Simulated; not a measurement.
# AlP (P6_3mc)

Level of theory: DFT PBE, scalar-relativistic, plane waves, PAW.

Plane waves to 420 eV, a k mesh through Γ of 9×9×4 on the computed 4-atom cell and Gaussian smearing (0.02 eV); no spin polarisation.

The structure is relaxed at this level of theory with its symmetry kept. This wurtzite form isn't the usual stable structure of the compound.

It takes space group P6_3mc (No. 186, hexagonal). The conventional cell has a = 3.888 Å, b = 3.888 Å, c = 6.381 Å, α = 90.00°, β = 90.00°, γ = 120.00°. Al (site symmetry 3m) is surrounded by 4 P at 2.38 to 2.39 Å. P (site symmetry 3m) is surrounded by 4 Al at 2.38 to 2.39 Å.

```json
{
  "Volume per atom": "20.88 Å³",
  "Formation energy from the elements' standard states (uncorrected)": "-0.629 eV/atom",
  "Kohn–Sham band gap": "1.96 eV",
  "Löwdin character of the top 1 eV of the valence band": "P 3p 81 %, Al 3p 17 %",
  "Löwdin character of the lowest 1 eV of the conduction band": "Al 3p 41 %, Al 3s 18 %, P 3s 14 %, P 3p 12 %, unprojected 15 %",
  "Bader charges (e)": "Al (2 in the cell) 2.09, P (2 in the cell) -2.09"
}
```

Cost: 1 run of about 1 core-minutes, on Intel Xeon Platinum 8488C (Sapphire Rapids) (shared hosts).